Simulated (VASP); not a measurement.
# Settings for PbTe: response to an epitaxial strain

PbTe, Fm-3m (no. 225), 8 atoms in the cell. PBE, relaxations at fixed in-plane lattice; PAW potentials Pb_d, Te (PBE set). VASP 6.6.1.

Wanted: D ln c / d ln a, c relaxed at each in-plane lattice within 0.03 d ln c / d ln a; biaxial modulus within 3 %.

## Cutoff ENCUT (eV)

| Cutoff ENCUT (eV) | D ln c / d ln a, c relaxed at each in-plane lattice (d ln c / d ln a) | Biaxial modulus (GPa) |
|---|---|---|
| 200 | 0.009 | 170.8 |
| 250 | crashed | crashed |
| 300 | -0.063 | 115.1 |
| 350 | -0.062 | 115.8 |
| 400 | -0.067 | 113.2 |
| 450 (reference) | -0.068 | 112.2 |

Chosen: 400, the loosest value from which every tighter one stays within half of the tolerance.

The looser choice saves no time here (1799 s against 1688 s for 450).

VASP's message with 250: ERROR FEXCP: supplied Exchange-correletion table is too small, maximal index : 9780.

## All choices together

| Input | D ln c / d ln a, c relaxed at each in-plane lattice (d ln c / d ln a) | Biaxial modulus (GPa) | Time (s) |
|---|---|---|---|
| only the atoms relax, so c stays (naive) | 0.000 | 116 | 856 |
| chosen settings | -0.067 | 113.2 | 1799 |
| reference settings throughout | -0.068 | 112.2 | 1688 |

The chosen settings stay within the tolerance of the reference run, but the reference itself isn't shown to be converged in: k mesh, EDIFFG.

The naive input against the chosen one: ENCUT 350 instead of 400; ISIF 2 instead of 3; LATTICE_CONSTRAINTS left to the program instead of .FALSE. .FALSE. .TRUE..

## The input

INCAR.step1:
```
PREC = Accurate ; ENCUT = 400
EDIFF = 1E-8 ; ISMEAR = 0
SIGMA = 0.05 ; LREAL = F
LASPH = T ; NELM = 100
ALGO = Normal ; LWAVE = F
LCHARG = F ; IBRION = 2
NSW = 60 ; ISIF = 3
EDIFFG = -0.002 ; POTIM = 0.5
KPAR = 2
```

INCAR.step2, as INCAR.step1 but for:
```
+ LATTICE_CONSTRAINTS = .FALSE. .FALSE. .TRUE.
```

KPOINTS:
```
Automatic mesh
0
Gamma
  4 4 4
  0 0 0
```

POSCAR.step1:
```
TePb
1.0
    6.4620000000      0.0000000000      0.0000000000
    0.0000000000      6.4620000000      0.0000000000
    0.0000000000      0.0000000000      6.4620000000
Pb Te
4 4
Direct
    0.0000000000      0.0000000000      0.0000000000
    0.0000000000      0.5000000000      0.5000000000
    0.5000000000      0.0000000000      0.5000000000
    0.5000000000      0.5000000000      0.0000000000
    0.5000000000      0.0000000000      0.0000000000
    0.5000000000      0.5000000000      0.5000000000
    0.0000000000      0.0000000000      0.5000000000
    0.0000000000      0.5000000000      0.0000000000
```

POSCAR.step2:
```
TePb
1.0
    6.5634085269      0.0000000000      0.0000000000
    0.0000000000      6.5634085269      0.0000000000
    0.0000000000      0.0000000000      6.5634085269
Pb Te
4 4
Direct
    0.0000000000      0.0000000000      0.0000000000
    0.0000000000      0.5000000000      0.5000000000
    0.5000000000      0.0000000000      0.5000000000
    0.5000000000      0.5000000000      0.0000000000
    0.5000000000      0.0000000000      0.0000000000
    0.5000000000      0.5000000000      0.5000000000
    0.0000000000      0.0000000000      0.5000000000
    0.0000000000      0.5000000000      0.0000000000
```

POSCAR.step4:
```
TePb
1.0
    6.4321403564      0.0000000000      0.0000000000
    0.0000000000      6.4321403564      0.0000000000
    0.0000000000      0.0000000000      6.5634085269
Pb Te
4 4
Direct
    0.0000000000      0.0000000000      0.0000000000
    0.0000000000      0.5000000000      0.5000000000
    0.5000000000      0.0000000000      0.5000000000
    0.5000000000      0.5000000000      0.0000000000
    0.5000000000      0.0000000000      0.0000000000
    0.5000000000      0.5000000000      0.5000000000
    0.0000000000      0.0000000000      0.5000000000
    0.0000000000      0.5000000000      0.0000000000
```

POSCAR.step6:
```
TePb
1.0
    6.4977744417      0.0000000000      0.0000000000
    0.0000000000      6.4977744417      0.0000000000
    0.0000000000      0.0000000000      6.5634085269
Pb Te
4 4
Direct
    0.0000000000      0.0000000000      0.0000000000
    0.0000000000      0.5000000000      0.5000000000
    0.5000000000      0.0000000000      0.5000000000
    0.5000000000      0.5000000000      0.0000000000
    0.5000000000      0.0000000000      0.0000000000
    0.5000000000      0.5000000000      0.5000000000
    0.0000000000      0.0000000000      0.5000000000
    0.0000000000      0.5000000000      0.0000000000
```

POSCAR.step8:
```
TePb
1.0
    6.6290426122      0.0000000000      0.0000000000
    0.0000000000      6.6290426122      0.0000000000
    0.0000000000      0.0000000000      6.5634085269
Pb Te
4 4
Direct
    0.0000000000      0.0000000000      0.0000000000
    0.0000000000      0.5000000000      0.5000000000
    0.5000000000      0.0000000000      0.5000000000
    0.5000000000      0.5000000000      0.0000000000
    0.5000000000      0.0000000000      0.0000000000
    0.5000000000      0.5000000000      0.5000000000
    0.0000000000      0.0000000000      0.5000000000
    0.0000000000      0.5000000000      0.0000000000
```

POSCAR.step10:
```
TePb
1.0
    6.6946766975      0.0000000000      0.0000000000
    0.0000000000      6.6946766975      0.0000000000
    0.0000000000      0.0000000000      6.5634085269
Pb Te
4 4
Direct
    0.0000000000      0.0000000000      0.0000000000
    0.0000000000      0.5000000000      0.5000000000
    0.5000000000      0.0000000000      0.5000000000
    0.5000000000      0.5000000000      0.0000000000
    0.5000000000      0.0000000000      0.0000000000
    0.5000000000      0.5000000000      0.5000000000
    0.0000000000      0.0000000000      0.5000000000
    0.0000000000      0.5000000000      0.0000000000
```

Commands (each step's output is kept before the next begins):
```
cat potpaw_PBE.64/Pb_d/POTCAR potpaw_PBE.64/Te/POTCAR > POTCAR
cp INCAR.step1 INCAR
cp POSCAR.step1 POSCAR
mpirun -np 4 vasp_std > vasp.out
# POSCAR: the relaxed cell with a and b scaled by 1
cp INCAR.step2 INCAR
cp POSCAR.step2 POSCAR
mpirun -np 4 vasp_std > vasp.out
cp CONTCAR POSCAR
mpirun -np 4 vasp_std > vasp.out
# POSCAR: the relaxed cell with a and b scaled by 0.98
cp POSCAR.step4 POSCAR
mpirun -np 4 vasp_std > vasp.out
cp CONTCAR POSCAR
mpirun -np 4 vasp_std > vasp.out
# POSCAR: the relaxed cell with a and b scaled by 0.99
cp POSCAR.step6 POSCAR
mpirun -np 4 vasp_std > vasp.out
cp CONTCAR POSCAR
mpirun -np 4 vasp_std > vasp.out
# POSCAR: the relaxed cell with a and b scaled by 1.01
cp POSCAR.step8 POSCAR
mpirun -np 4 vasp_std > vasp.out
cp CONTCAR POSCAR
mpirun -np 4 vasp_std > vasp.out
# POSCAR: the relaxed cell with a and b scaled by 1.02
cp POSCAR.step10 POSCAR
mpirun -np 4 vasp_std > vasp.out
cp CONTCAR POSCAR
mpirun -np 4 vasp_std > vasp.out
```

The chosen input took VASP 6.6.1 1799 s on 4 cores (Intel Xeon Platinum 8259CL @ 2.50GHz (Skylake/Cascade Lake)), a shared host.
